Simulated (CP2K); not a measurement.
Ge2Mo, 3 atoms in the cell. The structure is tetragonal, space group I4/mmm (No. 139). The conventional cell has a = 3.320 Å, b = 3.320 Å, c = 8.186 Å, α = 90.00°, β = 90.00°, γ = 90.00°. Around Mo (site symmetry 4/mmm) lie 10 Ge at 2.70 to 2.77 Å. Around Ge (site symmetry 4mm) lie 5 Ge at 2.65 to 2.76 Å and 5 Mo at 2.70 to 2.77 Å. The cell comes from a database or a generator and needn't be the stable form of this composition.

| Property | Result |
| --- | --- |
| Program | CP2K 2026.2 |
| Task | relaxation of cell and atoms |
| Functional | LDA |
| Potentials or basis | GTH_POTENTIALS Mo GTH-PADE-q14, Ge GTH-PADE-q4; TZVP-MOLOPT-PBE-GTH basis |
| Density cutoff | 6123 eV |
| k mesh | 9 × 9 × 9 |
| Occupations | fermi-dirac, width 0.01 eV |
| Spin | no spin polarisation |
| SCF solver | diagonalisation with k points |
| Quickstep method | GPW |
| EPS_DEFAULT | 1.0E-10 |
| EPS_SCF | 1.0E-6 |
| MAX_SCF | 100 |
| SCF_GUESS | ATOMIC |
| Mesh centred on Gamma | yes |
| CHOLESKY | OFF |
| EPS_EIGVAL | 1.0E-7 |
| MIXING METHOD | BROYDEN_MIXING |
| MIXING ALPHA | 0.4 |
| NBUFFER | 8 |
| NGRIDS | 5 |
| EXTRAPOLATION | USE_PREV_P |
| Basis sets | Mo TZVP-MOLOPT-PBE-GTH-q14, Ge TZVP-MOLOPT-PBE-GTH-q4 |
| Potentials | Mo GTH-PADE-q14 of GTH_POTENTIALS, Ge GTH-PADE-q4 of GTH_POTENTIALS |
| ADDED_MOS | [15] |
| Optimiser | BFGS |
| Most steps | 40 |
| KEEP_SPACE_GROUP | yes |
| Force threshold (eV/A) | 0.03 eV/Å |
| PRESSURE_TOLERANCE (bar) | 300 bar |
| Target pressure (GPa) | 0 GPa |
| REL_CUTOFF (Ry) | 60 Ry |
| MIXING BETA (1/bohr) | 1.5 1/bohr |
| CUTOFF of the grids | 450 Ry |

Potentials or basis: GTH_POTENTIALS Mo GTH-PADE-q14, Ge GTH-PADE-q4; TZVP-MOLOPT-PBE-GTH basis.

Run with:

```console
$ OMP_NUM_THREADS=1 cp2k.psmp -i ge2mo_vcrelax.inp -o ge2mo_vcrelax.out
```

Hardware: 1 thread of Arm Neoverse V2 (shared host).

Problem. Estimate the wall time of this run.

Solution. Wall time 17 min on 1 thread of Arm Neoverse V2, with other jobs on the host, peak memory 0.54 GiB. Counts: scf iterations 126, k points 365, basis 69, bands 26, force evaluations 14, ion steps 14.
